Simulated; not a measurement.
Debugging a relaxation of cell and ions of GaCuSe2, space group I4_1/amd (Python API).

Script `run_vcrelax.py`:
```python
"""Variable-cell relaxation of GaCuSe2."""

import dft as az
from ase.data import atomic_numbers
import numpy as np
import spglib

def edges_and_angles(cell):
    cell = np.asarray(cell)
    a, b, c = np.linalg.norm(cell, axis=1)
    cosines = cell[1] @ cell[2] / (b * c), cell[0] @ cell[2] / (a * c), cell[0] @ cell[1] / (a * b)
    return (a, b, c, *np.degrees(np.arccos(cosines)))


def main() -> None:
    lattice = az.Lattice.of(
        [-2.65082, 2.65082, 5.33937],
        [2.65082, -2.65082, 5.33937],
        [2.65082, 2.65082, -5.33937],
    )
    sites = [
        ("Ga", [0.0, 0.0, 0.0]),
        ("Ga", [0.75, 0.25, 0.5]),
        ("Cu", [0.25, 0.75, 0.5]),
        ("Cu", [0.5, 0.5, 0.0]),
        ("Se", [0.74974, 0.74974, 0.0]),
        ("Se", [0.25026, 0.25026, 0.0]),
        ("Se", [0.00026, 0.50026, 0.5]),
        ("Se", [0.49974, 0.99974, 0.5]),
    ]
    gacuse2 = az.Crystal(lattice=lattice)
    for symbol, position in sites:
        gacuse2 = gacuse2.atom(symbol, position)

    # every cell quantity that the symmetry leaves free
    calculation = (
        gacuse2.calculation()
        .functional(az.Functional.LDA)
        .kpoints(6, 6, 6)
        .occupations("Fixed")
        .relax(force_tolerance=0.005, cell=True, stress_tolerance=0.01)
    )
    steps = []


    def collect(event):
        if event["event"] == "relax_step":
            steps.append(event["data"])


    result = calculation.session().plan().execute(on_event=collect)
    r = result.report
    for s in steps:
        flag = "" if s["accepted"] else "  (rejected)"
        print("step %2d  E = %.5f eV  largest force component = %.4f eV/A%s" % (s["step"], s["lagrangian_ev"], s["allowed_force_max_ev_ang"], flag))

    first, last = steps[0], steps[-1]
    symbols = [site.symbol for site in result.lattice.sites]
    print(f"energy gained {first['lagrangian_ev'] - last['lagrangian_ev']:.4f} eV in {len(steps) - 1} steps")
    for label, vectors in (("before", first["cell_ang"]), ("after", result.lattice.cell_ang)):
        print(label, "a b c (A) {:.4f} {:.4f} {:.4f}  angles {:.2f} {:.2f} {:.2f}".format(*edges_and_angles(vectors)), f" V = {abs(np.linalg.det(vectors)):.3f} A^3")
    print("final stress xx yy zz (GPa, compression positive):", np.round(np.diag(r["stress_gpa"]), 3) + 0.0)

    fractions = [site.position_frac for site in result.lattice.sites]
    numbers = [atomic_numbers[s] for s in symbols]
    for tolerance in (1e-3, 1e-2, 1e-1):
        print(f"space group at {tolerance} A:", spglib.get_spacegroup((result.lattice.cell_ang, fractions, numbers), symprec=tolerance))

    change = np.array(last["positions_ang"]) @ np.linalg.inv(last["cell_ang"]) - np.array(first["positions_ang"]) @ np.linalg.inv(first["cell_ang"])
    moved = np.linalg.norm(change @ np.array(last["cell_ang"]), axis=1)
    print("displacement within the cell, strain taken out (A):", " ".join(f"{s}:{d:.3f}" for s, d in zip(symbols, moved)))

    n_atoms = len(r["lattice"]["sites"])
    print("F =", round(r["free_energy_ev"], 4), "eV for", n_atoms, "atoms")
    print("E(sigma -> 0) =", round(r["energy_sigma0_ev"], 4), "eV, TS =", round(r["entropy_ts_ev"], 5), "eV")
    print("closed by", r["closed_by"], "after", r["n_iterations"], "iterations")


if __name__ == "__main__":
    main()
```

Output of `python run_vcrelax.py`:
```text
DeckWarning: basis.ecutwfc = 420 eV, auto-derived from the records' recommended cutoffs: set by Ga (normal level)
RunWarning: iter 1: σ=0 fill of 64 bands saw a band overlap (occupied 11.1226 eV > unoccupied 9.0166 eV) — on an unconverged iterate often a transient of an unconverged empty band; one that stands at [...]
RunWarning: this SCF's forces and stress, whichever it reports, may be less accurate than they should be. Ahead of them the orbitals were solved, by the loop's own last solve, its closing phase or [...]
RunWarning: a fill by count may have filled part of one level: at k-index 15 the highest filled band, 10.712308 eV, and the lowest empty band, 10.712308 eV, stand 1.243e-14 eV apart, within the [...]
RunWarning: the bands overlap at the fill by count (64 filled at each k-point of a channel): the highest filled level, 12.409392 eV at k-index 3, stands 2.1539 eV over the lowest empty one, 10.255448 [...]
step  1  E = -42059.64663 eV  largest force component = 0.0700 eV/A
step  2  E = -42059.91884 eV  largest force component = 0.0825 eV/A
step  3  E = -42059.93639 eV  largest force component = 0.0500 eV/A
step  4  E = -42059.94026 eV  largest force component = 0.0512 eV/A
step  5  E = -42059.94123 eV  largest force component = 0.0300 eV/A
step  6  E = -42059.94167 eV  largest force component = 0.0002 eV/A
step  7  E = -42059.94167 eV  largest force component = 0.0000 eV/A
step  8  E = -42059.93832 eV  largest force component = 0.0000 eV/A
energy gained 0.2917 eV in 7 steps
before a b c (A) 6.5240 6.5240 6.5240  angles 132.05 132.05 70.15  V = 150.076 A^3
after a b c (A) 6.2779 6.2779 6.2779  angles 130.74 130.74 72.23  V = 138.867 A^3
final stress xx yy zz (GPa, compression positive): [0.002 0.002 0.   ]
space group at 0.001 A: I4_1/amd (141)
space group at 0.01 A: I4_1/amd (141)
space group at 0.1 A: I4_1/amd (141)
displacement within the cell, strain taken out (A): Ga:0.000 Ga:0.000 Cu:0.000 Cu:0.000 Se:0.013 Se:0.013 Se:0.013 Se:0.013
F = -42059.9383 eV for 8 atoms
E(sigma -> 0) = -42059.9383 eV, TS = 0.0 eV
closed by deck_thresholds after 9 iterations
```
(Warnings from the package without file and line, shortened, repeats left out.)

The script ran to its end, but the result can't be trusted. Why?

The fault: fixed occupations, though the bands overlap at this level of theory. The correction:

```diff
--- before
+++ after
@@ -39,3 +39,3 @@
         .kpoints(6, 6, 6)
-        .occupations("Fixed")
+        .occupations("fermi_dirac", width=0.1)
         .relax(force_tolerance=0.005, cell=True, stress_tolerance=0.01)
```

The mended script runs so:

`python run_vcrelax.py` gives:
```text
DeckWarning: basis.ecutwfc = 420 eV, auto-derived from the records' recommended cutoffs: set by Ga (normal level)
step  1  E = -42060.29862 eV  largest force component = 0.1169 eV/A
step  2  E = -42060.56529 eV  largest force component = 0.1100 eV/A
step  3  E = -42060.58066 eV  largest force component = 0.0635 eV/A
step  4  E = -42060.58286 eV  largest force component = 0.0187 eV/A
step  5  E = -42060.58326 eV  largest force component = 0.0003 eV/A
step  6  E = -42060.58328 eV  largest force component = 0.0006 eV/A
step  7  E = -42060.57973 eV  largest force component = 0.0006 eV/A
energy gained 0.2811 eV in 6 steps
before a b c (A) 6.5240 6.5240 6.5240  angles 132.05 132.05 70.15  V = 150.076 A^3
after a b c (A) 6.3352 6.3352 6.3352  angles 131.92 131.92 70.35  V = 137.942 A^3
final stress xx yy zz (GPa, compression positive): [-0.003 -0.003 -0.001]
space group at 0.001 A: I4_1/amd (141)
space group at 0.01 A: I4_1/amd (141)
space group at 0.1 A: I4_1/amd (141)
displacement within the cell, strain taken out (A): Ga:0.000 Ga:0.000 Cu:0.000 Cu:0.000 Se:0.044 Se:0.044 Se:0.044 Se:0.044
F = -42060.5797 eV for 8 atoms
E(sigma -> 0) = -42060.5208 eV, TS = 0.11794 eV
closed by deck_thresholds after 9 iterations
```
(Warnings from the package without file and line.)

Notes:
- Absolute energies stand on the zero of these potentials, so only differences at equal settings mean something. A total without «per atom» is that of the whole cell that was run.
- For a metal this k-point mesh is coarse: on a finer one energies can move by several to tens of meV an atom and pressures by half a GPa or more, differences at one mesh by less.
- Energies along a relaxation are free energies. Rows at an unchanged volume are solved on a plane-wave basis chosen afresh for that cell, so the energy can jump there; the script counts such rows among its steps.
- Edges and angles are those of the cell as typed, here a primitive one, not of the conventional cell.
- The structure comes from a database of computed cells and needn't be a stable or known phase.
- The whole script took 110 s on 1 thread of Arm Neoverse V2, with other jobs on the host, peak memory 0.67 GiB.
